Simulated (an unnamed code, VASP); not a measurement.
# Cross-check of GaAs between VASP and the unnamed code, part 2 of 3

Wanted: the spread between two codes on one cell, functional and k mesh. The cell is taken from a series of VASP runs on this material, whose earlier steps may have relaxed, scaled or displaced it; both programs get it as it stands.

VASP 6.6.1 and the unnamed code.

So far: The structure; the unnamed code: zone-centre phonons, LDA.

### Step 3. VASP: zone-centre phonons, LDA

Level of this step: LDA; plane waves and PAW (As, Ga_d) (VASP).

The same cell, functional (in two slightly different forms) and mesh now go to VASP, with its own data sets and cutoff.

Lines of VASP's logs that name or quote its potential files are left out.

The input, INCAR:

```
SYSTEM = GaAs
PREC = Accurate
ENCUT = 500
EDIFF = 1E-08
NELM = 100
ISMEAR = 0
SIGMA = 0.03
LREAL = .FALSE.
ALGO = Normal
GGA = CA
NBANDS = 24
LORBIT = 11
LWAVE = .FALSE.
LCHARG = .FALSE.
KPAR = 8
IBRION = 8
LEPSILON = .TRUE.
LPEAD = .TRUE.
ISIF = 2
```

The input, POSCAR:

```
GaAs
1.0
    3.8481961760      0.0000000000      0.0000000000
    0.0000000000      3.8481961760      0.0000000000
    0.0000000000      0.0000000000      5.7521088621
As Ga
2 2
Direct
    0.5000000000      0.0000000000      0.7500000000
    0.0000000000      0.5000000000      0.2500000000
    0.0000000000      0.0000000000      0.0000000000
    0.5000000000      0.5000000000      0.5000000000
```

The input, KPOINTS:

```
Automatic mesh
0
Gamma
10 10 8
0 0 0
```

Potentials, in the order of the species: As and Ga_d (LDA family, release 64).

On the command line:

```bash
mpirun -np 8 vasp_std
```

Output:

```text
[banner, memory and clock lines left out]
running    8 mpi-ranks, on    1 nodes
 distrk:  each k-point on    1 cores,    8 groups
 distr:  one band on    1 cores,    1 groups

 POSCAR found type information on POSCAR AsGa
 POSCAR found :  2 types and       4 ions
|                                                                             |
|           W    W    AA    RRRRR   N    N  II  N    N   GGGG   !!!           |
|           W    W   A  A   R    R  NN   N  II  NN   N  G    G  !!!           |
|           W    W  A    A  R    R  N N  N  II  N N  N  G       !!!           |
|           W WW W  AAAAAA  RRRRR   N  N N  II  N  N N  G  GGG   !            |
|           WW  WW  A    A  R   R   N   NN  II  N   NN  G    G                |
|           W    W  A    A  R    R  N    N  II  N    N   GGGG   !!!           |
|                                                                             |
|     For optimal performance we recommend to set                             |
|       NCORE = 2 up to number-of-cores-per-socket                            |
|     NCORE specifies how many cores store one orbital (NPAR=cpu/NCORE).      |
|     This setting can greatly improve the performance of VASP for DFT.       |
|     The default, NCORE=1 might be grossly inefficient on modern             |
|     multi-core architectures or massively parallel machines. Do your        |
|     Unfortunately you need to use the default for GW and RPA                |
|     calculations (for HF NCORE is supported but not extensively tested      |
|     yet).                                                                   |
|                                                                             |

 LDA part: xc-table for (Slater(with rela. corr.)+CA(PZ))
 , standard interpolation
 POSCAR, INCAR and KPOINTS ok, starting setup
 FFT: planning ... GRIDC
 FFT: planning ... GRID_SOFT
 FFT: planning ... GRID
 WAVECAR not read
 entering main loop
       N       E                     dE             d eps       ncg     rms          rms(c)
DAV:   1     0.230384211732E+03    0.23038E+03   -0.17230E+04  5184   0.212E+03
DAV:   2     0.612964824162E+01   -0.22425E+03   -0.21769E+03  5496   0.452E+02
DAV:   3    -0.190306807636E+02   -0.25160E+02   -0.24959E+02  6256   0.120E+02
DAV:   4    -0.196994739572E+02   -0.66879E+00   -0.66839E+00  5912   0.218E+01
DAV:   5    -0.197125804905E+02   -0.13107E-01   -0.13100E-01  6272   0.279E+00    0.452E+00
DAV:   6    -0.193134977859E+02    0.39908E+00   -0.57937E-01  7272   0.115E+01    0.258E+00
DAV:   7    -0.192233482064E+02    0.90150E-01   -0.28429E-01  6528   0.316E+00    0.707E-01
DAV:   8    -0.192186129539E+02    0.47353E-02   -0.41357E-02  6128   0.267E+00    0.206E-01
DAV:   9    -0.192183415574E+02    0.27140E-03   -0.43034E-03  6832   0.112E+00    0.682E-02
DAV:  10    -0.192183365651E+02    0.49924E-05   -0.44682E-04  6248   0.174E-01    0.247E-02
DAV:  11    -0.192183482427E+02   -0.11678E-04   -0.57358E-05  7336   0.832E-02    0.971E-03
DAV:  12    -0.192183457710E+02    0.24716E-05   -0.14023E-05  6112   0.438E-02    0.738E-03
DAV:  13    -0.192183459936E+02   -0.22257E-06   -0.34113E-06  6680   0.799E-03    0.534E-03
DAV:  14    -0.192183457450E+02    0.24861E-06   -0.84459E-07  5688   0.618E-03    0.644E-04
DAV:  15    -0.192183457510E+02   -0.60518E-08   -0.68596E-08  5624   0.140E-03
   1 F= -.19218346E+02 E0= -.19218346E+02  d E =-.378269E-17
 Linear response reoptimize wavefunctions to high precision
DAV:   1    -0.192183457504E+02    0.58299E-09   -0.42602E-09  3928   0.804E-04
DAV:   2    -0.192183457505E+02   -0.57298E-10   -0.61289E-10  3352   0.205E-04
 Linear response to external field (no local field effect), progress :
  Direction:   1
       N       E                     dE             d eps       ncg     rms          rms(c)
RMM:   1    -0.261616719063E+00   -0.26162E+00    0.78093E+00  4287   0.951E+00
RMM:   2    -0.187755360767E+01   -0.16159E+01   -0.13642E-01  5783   0.219E+00
RMM:   3    -0.190097670272E+01   -0.23423E-01   -0.44268E-02  6491   0.615E-01
RMM:   4    -0.190173534034E+01   -0.75864E-03   -0.25601E-03  6590   0.168E-01
RMM:   5    -0.190178071675E+01   -0.45376E-04   -0.20147E-04  6493   0.506E-02
RMM:   6    -0.190178517966E+01   -0.44629E-05   -0.26059E-05  6654   0.176E-02
RMM:   7    -0.190178614798E+01   -0.96833E-06   -0.28678E-06  6629   0.583E-03
RMM:   8    -0.190178607977E+01    0.68219E-07    0.10479E-07  6403   0.207E-03
RMM:   9    -0.190178614179E+01   -0.62024E-07   -0.23159E-07  5563   0.755E-04
RMM:  10    -0.190178612063E+01    0.21160E-07    0.64534E-09  5110   0.315E-04
RMM:  11    -0.190178612627E+01   -0.56413E-08   -0.40082E-08  3770   0.160E-04
 change of polarisation eV/A/(eV/A) component  1 :     3.804     0.099    -1.382
[...]
RMM:   3    -0.287534489987E+01    0.61283E-01   -0.78162E-02 21738   0.136E+00    0.128E+00
RMM:   4    -0.294967838513E+01   -0.74333E-01   -0.10497E-01 25339   0.154E+00    0.164E-01
RMM:   5    -0.294832974955E+01    0.13486E-02   -0.60524E-03 20996   0.359E-01    0.619E-02
RMM:   6    -0.295839234788E+01   -0.10063E-01   -0.35013E-05 23821   0.137E-01    0.160E-02
RMM:   7    -0.295807782028E+01    0.31453E-03    0.17661E-04 23101   0.420E-02    0.462E-03
RMM:   8    -0.295882608505E+01   -0.74826E-03    0.54404E-05 24611   0.142E-02    0.740E-04
[...]
RMM:   8    -0.460908578629E-01    0.51712E-07    0.53109E-08 22673   0.882E-04    0.684E-05
RMM:   9    -0.460904713345E-01    0.38653E-06   -0.31130E-08 24417   0.334E-04    0.189E-05
RMM:  10    -0.460904544743E-01    0.16860E-07    0.18050E-08 23531   0.132E-04    0.546E-06
RMM:  11    -0.460904406088E-01    0.13865E-07    0.13594E-08 24543   0.627E-05    0.303E-06
RMM:  12    -0.460904534436E-01   -0.12835E-07    0.69541E-09 22079   0.384E-05    0.789E-07
RMM:  13    -0.460905113571E-01   -0.57914E-07    0.93053E-09 21708   0.276E-05    0.329E-07
RMM:  14    -0.460904433076E-01    0.68050E-07    0.11051E-08 13891   0.234E-05    0.190E-07
RMM:  15    -0.460904529944E-01   -0.96868E-08    0.31005E-08 12887   0.222E-05    0.934E-08
 first order change of Fermi-energy   0.19828E-02
 force on displaced ion       1 direction 1 : -10.800   0.000  -0.002
 Born effective charge ion    1 direction 1 :  -1.905   0.000  -0.000
 Linear response progress:
  Degree of freedom:   2/  4
       N       E                     dE             d eps       ncg     rms          rms(c)
RMM:   1    -0.594956049560E-01   -0.59496E-01    0.59454E-02 23297   0.166E+00
RMM:   2    -0.545544365159E-01    0.49412E-02   -0.15042E-02 14506   0.881E-01    0.797E-02
RMM:   3    -0.541885851112E-01    0.36585E-03   -0.21378E-03 15125   0.386E-01    0.452E-02
RMM:   4    -0.541809824720E-01    0.76026E-05   -0.44253E-04 17078   0.117E-01    0.138E-02
RMM:   5    -0.542088580029E-01   -0.27876E-04    0.14563E-05 17327   0.367E-02    0.317E-03
RMM:   6    -0.542134767336E-01   -0.46187E-05   -0.11392E-04 16275   0.139E-02    0.125E-03
RMM:   7    -0.542063850905E-01    0.70916E-05   -0.47182E-05 17511   0.536E-03    0.592E-04
RMM:   8    -0.542039435334E-01    0.24416E-05   -0.27777E-05 14818   0.281E-03    0.105E-04
RMM:   9    -0.542020394771E-01    0.19041E-05   -0.11787E-05 16269   0.967E-04    0.416E-05
RMM:  10    -0.542012385963E-01    0.80088E-06   -0.49549E-06 17433   0.354E-04    0.130E-05
RMM:  11    -0.542009831016E-01    0.25549E-06   -0.17184E-06 16929   0.137E-04    0.383E-06
RMM:  12    -0.542007905799E-01    0.19252E-06   -0.68237E-07 17126   0.696E-05    0.272E-06
RMM:  13    -0.542007803790E-01    0.10201E-07   -0.29787E-07 15545   0.438E-05    0.376E-07
RMM:  14    -0.542007892871E-01   -0.89081E-08   -0.14236E-07 15906   0.281E-05    0.320E-07
RMM:  15    -0.542007647368E-01    0.24550E-07   -0.11128E-08 13831   0.225E-05    0.605E-08
 first order change of Fermi-energy  -0.34588E-04
 force on displaced ion       1 direction 3 :   0.000   0.000 -12.797
 Born effective charge ion    1 direction 3 :   0.000   0.000  -2.176
 Linear response progress:
  Degree of freedom:   3/  4
       N       E                     dE             d eps       ncg     rms          rms(c)
RMM:   1    -0.168297704693E+00   -0.16830E+00    0.13983E-01 15916   0.778E+00
RMM:   2    -0.166161228339E+00    0.21365E-02   -0.28555E-02 21753   0.127E+00    0.423E-02
RMM:   3    -0.166405252433E+00   -0.24402E-03    0.10737E-03 23347   0.364E-01    0.318E-02
RMM:   4    -0.166750033899E+00   -0.34478E-03    0.41409E-04 24409   0.129E-01    0.131E-02
RMM:   5    -0.166830140819E+00   -0.80107E-04    0.48963E-05 24938   0.407E-02    0.250E-03
RMM:   6    -0.166836191725E+00   -0.60509E-05    0.19413E-05 24682   0.158E-02    0.557E-04
RMM:   7    -0.166837301179E+00   -0.11095E-05    0.29282E-05 24578   0.656E-03    0.169E-04
RMM:   8    -0.166838130705E+00   -0.82953E-06    0.21270E-05 24686   0.292E-03    0.534E-05
RMM:   9    -0.166839411746E+00   -0.12810E-05    0.97454E-06 24252   0.132E-03    0.113E-05
RMM:  10    -0.166840326173E+00   -0.91443E-06    0.57323E-07 24806   0.659E-04    0.108E-05
RMM:  11    -0.166840368897E+00   -0.42724E-07    0.44302E-07 24120   0.335E-04    0.269E-06
RMM:  12    -0.166840274694E+00    0.94203E-07    0.67340E-07 24788   0.185E-04    0.198E-06
RMM:  13    -0.166840447198E+00   -0.17250E-06   -0.55961E-08 24887   0.112E-04    0.134E-06
RMM:  14    -0.166840465063E+00   -0.17865E-07   -0.18768E-07 24953   0.767E-05    0.442E-07
RMM:  15    -0.166840438326E+00    0.26738E-07   -0.55225E-08 25443   0.581E-05    0.448E-07
RMM:  16    -0.166840403949E+00    0.34376E-07   -0.68350E-08 25287   0.487E-05    0.443E-07
RMM:  17    -0.166840410501E+00   -0.65520E-08    0.29486E-09 23543   0.440E-05    0.533E-07
 first order change of Fermi-energy  -0.39868E-03
 force on displaced ion       3 direction 1 :  -9.564   0.000   0.002
 Born effective charge ion    3 direction 1 :   1.905   0.000  -0.000
 Linear response progress:
  Degree of freedom:   4/  4
       N       E                     dE             d eps       ncg     rms          rms(c)
RMM:   1    -0.174517730156E+00   -0.17452E+00    0.10178E-01 11470   0.747E+00
RMM:   2    -0.172437366079E+00    0.20804E-02   -0.42293E-02 15499   0.128E+00    0.625E-02
RMM:   3    -0.171882337497E+00    0.55503E-03   -0.71349E-03 16387   0.404E-01    0.365E-02
RMM:   4    -0.171622251147E+00    0.26009E-03   -0.18285E-03 17400   0.149E-01    0.142E-02
RMM:   5    -0.171556551533E+00    0.65700E-04   -0.30814E-04 17564   0.437E-02    0.326E-03
RMM:   6    -0.171548019679E+00    0.85319E-05   -0.11207E-04 17260   0.160E-02    0.134E-03
RMM:   7    -0.171551150585E+00   -0.31309E-05   -0.37371E-05 16804   0.684E-03    0.211E-04
RMM:   8    -0.171549126768E+00    0.20238E-05   -0.19135E-05 17247   0.296E-03    0.116E-04
RMM:   9    -0.171547938446E+00    0.11883E-05   -0.87241E-06 17044   0.132E-03    0.331E-05
RMM:  10    -0.171547600922E+00    0.33752E-06   -0.16842E-06 17097   0.643E-04    0.174E-05
RMM:  11    -0.171547574886E+00    0.26036E-07   -0.12659E-06 16977   0.321E-04    0.585E-06
RMM:  12    -0.171547558851E+00    0.16034E-07   -0.19603E-07 17307   0.173E-04    0.282E-06
RMM:  13    -0.171547510604E+00    0.48247E-07   -0.48495E-08 17353   0.105E-04    0.160E-06
RMM:  14    -0.171547473145E+00    0.37460E-07    0.10296E-07 17619   0.731E-05    0.774E-07
RMM:  15    -0.171547529685E+00   -0.56541E-07   -0.12224E-07 18793   0.576E-05    0.504E-07
RMM:  16    -0.171547445772E+00    0.83914E-07    0.14896E-07 17960   0.500E-05    0.129E-07
RMM:  17    -0.171547455197E+00   -0.94253E-08    0.55177E-08 16360   0.464E-05    0.131E-07
 first order change of Fermi-energy  -0.38621E-02
 force on displaced ion       3 direction 3 :   0.000   0.000 -13.265
 Born effective charge ion    3 direction 3 :   0.000   0.000   2.176
 Born effective charges drift removed
 Linear response finished
```

(Part 2 of 3 ends here.)

[Lines on the potential files, build, host, timing and source positions are cut from VASP's logs without a mark.]

[Logs are printed without paths, hosts, clocks, repeated set-up lines and the standing remarks that a program may print on its own settings, such as how far it seeks lower states.]

[Hosts, paths, dates, database ids (printed as entryN), source tags and the programs' standing remarks are cut or masked in the printed files.]
